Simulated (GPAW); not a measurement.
The system is BaFeO3.

```
Ba Fe O
1.0
     4.02000    0.00000    0.00000
     0.00000    4.02000    0.00000
     0.00000    0.00000    4.02000
Ba Fe O
1 1 3
Direct
  0.00000 0.00000 0.00000
  0.50000 0.50000 0.50000
  0.50000 0.00000 0.50000
  0.00000 0.50000 0.50000
  0.50000 0.50000 0.00000
```

Base run:

- Program: GPAW 26.7.0
- Functional: PBEsol
- Potentials or basis: PAW data sets generated in the run's folder for this functional
- Cutoff: 800 eV
- Basis: pw
- k mesh: 6 × 6 × 6
- Occupations: fermi-dirac, width 0.05 eV
- Spin: collinear spin, ferromagnetic start
- Starting moments: [0.0, 3.0, 0.0, 0.0, 0.0] μB
- Hubbard terms: Fe d U = 3 eV

Its results: pressure -6.8 GPa; net moment 4.14 μB per cell; site moments Ba +0.01; Fe +3.74; O +0.07 μB.

Question: The run is repeated on the same cell with these changes: hubbard terms from Fe d U = 3 eV to none. What comes out?

Answer: Pressure -10.5 GPa; net moment 3.84 μB per cell; site moments Ba +0.01; Fe +3.11; O +0.13 μB.

Caveats: a cell with one magnetic atom can't hold antiferromagnetic order, which such compounds often take.

Wall times with 5 atoms in the input: PBEsol+U band structure, 3.1 min; PBEsol band structure, 3.6 min. They ran on one thread of Intel Xeon 6975P-C (Granite Rapids). The times give a sense of scale, and aren't a controlled comparison. The hosts were shared with other jobs, which can slow a run.
